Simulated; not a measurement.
Crystal: GdNi.

```
Gd Ni
1.0
     1.88900   -5.18250    0.00000
     1.88900    5.18250    0.00000
     0.00000    0.00000    4.22100
Gd Ni
2 2
Direct
  0.14000 0.86000 0.75000
  0.86000 0.14000 0.25000
  0.42800 0.57200 0.75000
  0.57200 0.42800 0.25000
```

* Program: an electronic-structure code
* Task: relaxation of cell and atoms
* Functional: PBEsol
* Potentials or basis: built-in PAW
* Cutoff: 420 eV (not typed: the program's choice for these potentials)
* k mesh: 8 × 8 × 6
* Occupations: fermi-dirac, width 0.05 eV
* Spin: collinear spin, ferromagnetic start
* Starting moments: [7.0, 7.0, 1.0, 1.0] μB

At the start: volume 20.66 Å³/atom.

Problem. How do energy, volume and symmetry change on relaxing?

Solution. It ends after 7 steps and the volume is 19.50 Å³/atom (-5.6 %); space group Cmcm (No. 63, to 0.05 Å); moment 14.40 μB per cell.

The path:
```
step  energy change (eV)  largest force (eV/Å)  volume (Å³)
   1              0.0000                0.2362        82.65
   2             -0.0339                0.3083        75.09
   3             -0.0696                0.1418        77.89
   4             -0.0720                0.0277        77.94
   5             -0.0722                0.0112        77.96
   6             -0.0723                0.0007        77.98
   7             -0.0712                0.0008        77.98
```

Final structure:
```
CELL_PARAMETERS angstrom
1.85071 -5.06798 0.00000
1.85071 5.06798 0.00000
0.00000 0.00000 4.15707
ATOMIC_POSITIONS crystal
Gd 0.13891 0.86109 0.75000
Gd 0.86109 0.13891 0.25000
Ni 0.42784 0.57216 0.75000
Ni 0.57216 0.42784 0.25000
```

Caveat: the plane-wave basis is chosen anew once the cell has moved, so the energies of steps on either side of that aren't comparable; without U or exact exchange the f levels are misplaced, which can shift volumes; the PAW data sets come from PBE, with cores solved anew for the run's functional, which leaves a small shift of forces and pressure.

The PBEsol cell relaxation behind this (4 atoms in its input) took 7 min of wall time on 2 threads of Arm Neoverse N1, with a peak memory of 0.79 GiB. The command was `dft run input.yaml --threads 2 --pin off --max-ram 5632MiB --backend cpu --events-out ev --progress --plain --runs-dir out`. The host was shared, and the program was a development build.
